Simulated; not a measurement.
YTlS2: checking dH/dP = V

Level of theory: DFT PBE, scalar-relativistic, plane waves, PAW. (420 eV cutoff, 9×9×9 k-mesh, Gaussian smearing of 0.02 eV, no spin polarisation)

The relaxed crystal:

```
CELL_PARAMETERS angstrom
2.01793 1.16505 7.52185
-2.01793 1.16505 7.52185
0.00000 -2.33011 7.52185
ATOMIC_POSITIONS crystal
Y 0.00000 0.00000 0.00000
Tl 0.50000 0.50000 0.50000
S 0.73247 0.73247 0.73247
S 0.26753 0.26753 0.26753
```

Cell and atoms were relaxed at each target pressure within the start's symmetry (R-3m), at zero temperature; other phases can be more stable under pressure. H = E + PV with P the target; E is the free energy at the smearing used, whose derivative the pressure is, per atom and counted from zero pressure. The mesh named is that at zero pressure; some other pressures ran on another.

Spin-orbit coupling is left out, which matters for the bands and energies of heavy elements.

| P (GPa) | V (Å³/atom) | E − E0 (meV) | H − H0 (meV) |
| --- | --- | --- | --- |
| 0 | 26.526 | 0.0 | 0.0 |
| 3 | 25.043 | 13.0 | 482.0 |
| 8 | 23.228 | 73.4 | 1233.3 |
| 15 | 21.450 | 198.9 | 2207.1 |
| 30 | 18.928 | 543.9 | 4088.0 |
| 60 | 15.995 | 1336.7 | 7326.7 |

Task: Thermodynamics gives dH/dP = V along a relaxed path. Integrate V over P by the trapezoid rule and compare with the computed enthalpies.

Result: With 1 eV/Å³ = 160.22 GPa, each step adds the mean volume times ΔP / 160.22:
| P (GPa) | ∫V dP (meV) | H − H0 (meV) | difference (meV) |
| --- | --- | --- | --- |
| 3 | 482.8 | 482.0 | 0.8 |
| 8 | 1236.0 | 1233.3 | 2.8 |
| 15 | 2212.0 | 2207.1 | 4.9 |
| 30 | 4102.2 | 4088.0 | 14.1 |
| 60 | 7371.7 | 7326.7 | 45.0 |

V(P) curves upward, so the trapezoid rule runs high; integrating a smooth curve through the same points puts that excess at about 41.0 meV at 60 GPa, against the 45.0 meV found. What is left comes from the shape of V(P) between points this far apart, and from the mesh, the smearing and the stress tolerance.

Task: At 60 GPa, how much of the enthalpy change is stored energy and how much is the PV term?

Result: E rises by 1337 meV/atom and PV is 60 × 15.995 / 160.22 = 5990 meV/atom, so PV makes 82 % of ΔH. So between rival structures at high pressure a small difference in volume can outweigh the difference in energy: 1 % of this volume is worth 59.9 meV/atom at this pressure.

Task: What bulk modulus do the lowest pressures give?

Result: From the pressures that the runs reached, -3.00 GPa (28.722 Å³) and 2.94 GPa (25.043 Å³), B = −ΔP/Δln V = 5.94 / 0.1370 = 43 GPa, a mean over that range.

Task: The gap is 1.504 eV at -3.00 GPa and 1.458 eV at 2.94 GPa. What pressure coefficient and volume deformation potential follow?

Result: dE_g/dP = -7.7 meV/GPa, and a_V = dE_g/d ln V = −B dE_g/dP = 0.33 eV. A gap that closes or barely moves under pressure is usual where the conduction edge lies away from the zone centre, has d character, or where the bands broaden faster than they shift. If the edges move to other points of the zone within the range, this is a mean of two slopes. Gaps are Kohn–Sham gaps over the whole zone.

Time and hardware: 12 of the runs behind this (inputs of 4 atoms) took 6.7 to 80 s of wall time each (median 23 s), on one thread (processor not recorded). Among them: PBE cell relaxation, 24 s. The program was a development build.
